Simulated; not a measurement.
GaN with Fe replacing Ga: field gradients at two levels of theory

Cell: a supercell of GaN (wurtzite type, P6_3mc) built from a structure deposited in the COD, with the ions relaxed around the defect (PBE).

```cif
data_structure
_symmetry_space_group_name_H-M 'P 1'
_symmetry_Int_Tables_number 1
_cell_length_a 6.3600
_cell_length_b 6.3600
_cell_length_c 10.3320
_cell_angle_alpha 90.000
_cell_angle_beta 90.000
_cell_angle_gamma 120.000
_cell_volume 361.93
loop_
_atom_site_label
_atom_site_type_symbol
_atom_site_fract_x
_atom_site_fract_y
_atom_site_fract_z
_atom_site_occupancy
Fe1 Fe 0.16719 0.33371 0.00024 1
Ga2 Ga 0.16721 0.33373 0.49927 1
Ga3 Ga 0.16681 0.83352 0.99978 1
Ga4 Ga 0.16711 0.83369 0.49974 1
Ga5 Ga 0.66738 0.33410 0.99978 1
Ga6 Ga 0.66726 0.33381 0.49971 1
Ga7 Ga 0.66737 0.83352 0.99978 1
Ga8 Ga 0.66727 0.83371 0.49972 1
Ga9 Ga 0.33410 0.16680 0.24969 1
Ga10 Ga 0.33385 0.16711 0.74966 1
Ga11 Ga 0.33411 0.66755 0.24970 1
Ga12 Ga 0.33385 0.66700 0.74965 1
Ga13 Ga 0.83338 0.16681 0.24967 1
Ga14 Ga 0.83396 0.16711 0.74966 1
Ga15 Ga 0.83386 0.66706 0.24968 1
Ga16 Ga 0.83388 0.66707 0.74969 1
N17 N 0.16722 0.33374 0.18905 1
N18 N 0.16722 0.33374 0.68782 1
N19 N 0.16721 0.83373 0.18822 1
N20 N 0.16700 0.83363 0.68823 1
N21 N 0.66718 0.33370 0.18822 1
N22 N 0.66732 0.33394 0.68821 1
N23 N 0.66718 0.83372 0.18822 1
N24 N 0.66733 0.83365 0.68822 1
N25 N 0.33402 0.16691 0.43831 1
N26 N 0.33452 0.16639 0.93795 1
N27 N 0.33402 0.66737 0.43832 1
N28 N 0.33451 0.66836 0.93795 1
N29 N 0.83359 0.16692 0.43829 1
N30 N 0.83252 0.16638 0.93796 1
N31 N 0.83387 0.66706 0.43818 1
N32 N 0.83386 0.66705 0.93814 1
```

Atom numbers follow the list; atoms alike are taken as one site, whose name carries the number of the first.

First run. The numbers come from a DFT calculation (PBE, plane waves and PAW, scalar-relativistic, collinear spin, 420 eV cutoff, Γ-centred 4×4×2 k-points, Fermi–Dirac smearing 0.01 eV). Start moments as typed (μB): 5 on each Fe, none on the rest. The program fits them to the shells of the files, so those used differ somewhat.

```
site  atom  V_zz (10²¹ V/m²)     η  m (μB)
  Fe     1              0.25  0.00    3.42
 Ga2     2              0.40  0.00    0.00
 Ga3     3             -0.68  0.57    0.01
 Ga4     4              0.42  0.05    0.00
 Ga9     9              0.65  0.37    0.00
Ga10    10              0.83  0.33    0.00
Ga15    15              0.40  0.00    0.00
Ga16    16              0.40  0.00    0.00
 N17    17             -1.54  0.00    0.14
 N18    18            -0.046  0.01    0.00
 N19    19            -0.027  0.37    0.00
 N20    20             0.071  0.90    0.01
 N25    25             0.062  0.43    0.01
 N26    26             -1.53  0.00    0.16
```

Second run. The same atoms and settings, except that the functional is r2SCAN and the cutoff is 500 eV.

(1) Given the first result, estimate the second.

Answers

(1) 

```
site  atom    V_zz     η  change of V_zz  m (μB)
  Fe     1    0.26  0.00           +0.01    3.60
 Ga2     2    0.48  0.00           +0.08    0.00
 Ga3     3   -0.63  0.26           +0.05    0.01
 Ga4     4    0.44  0.04           +0.02    0.00
 Ga9     9    0.59  0.45           -0.06    0.00
Ga10    10    0.77  0.28           -0.06    0.00
Ga15    15    0.42  0.00           +0.02    0.00
Ga16    16    0.47  0.00           +0.07    0.00
 N17    17   -1.58  0.00           -0.04    0.14
 N18    18  -0.010  0.06           +0.04    0.00
 N19    19   0.025  0.96               –    0.00
 N20    20   0.068  0.86            0.00    0.01
 N25    25   0.062  0.42            0.00    0.01
 N26    26   -1.62  0.00           -0.09    0.15
```

The largest change of V_zz along a kept axis is on N26, from -1.53 to -1.62. In per cent, |V_zz| changes by -10 to -7 on Ga, +3 to +5 on N (all sites that start above 0.5). Where |V_zz| stays above 0.1 and the axes keep their order, η moves most on Ga3, from 0.57 to 0.26. On N19 the largest principal value lies along another axis in the second run, so the two V_zz can't be compared directly. The table leaves out 2 of the 16 sites, with |V_zz| up to 0.07; their tensors move by 0.03 at most along any direction. The statements above cover all sites. Isomer shifts (Fe against α-Fe, from the density at the nucleus and a line fitted to measured compounds for each functional; the lines scatter by about 0.1 mm/s, so smaller changes between functionals mean little): Fe 0.05 → 0.06 mm/s.

The defect repeats with the cell of 32 atoms, so it feels its images: sites between two images don't show the values beside a lone defect, and zeros or small values of η there can come from the images' arrangement. Ga and N carry a gradient in the pure host already, so the values there aren't the defect's effect alone. With these PAW files V_zz is typically within 2 to 3 % of all-electron values, but misses above 10 % occur on Fe.
For the first run: The centre was started off its lattice site, so that it could distort. With a gap of 0.7 eV on this mesh, small gradients can still move by 0.1 × 10²¹ V/m² or more as the k-mesh gets denser. The cell keeps the host's lattice, where the PBE pressure is 8 GPa.
For the second run: The program didn't check the stability of this electronic state in full, so a lower one may lie near.

Run times: of two timed runs behind this (inputs of 32 atoms), the shorter took 4.6 min of wall time and the longer 4.8 min, on 4 threads of Arm Neoverse V2. Launch command: `dft run input.yaml --threads 4 --pin off --max-ram 10240MiB --backend cpu --events-out ev --progress --plain --runs-dir out`. The machines were shared, so the times are rough. The program was a development build.
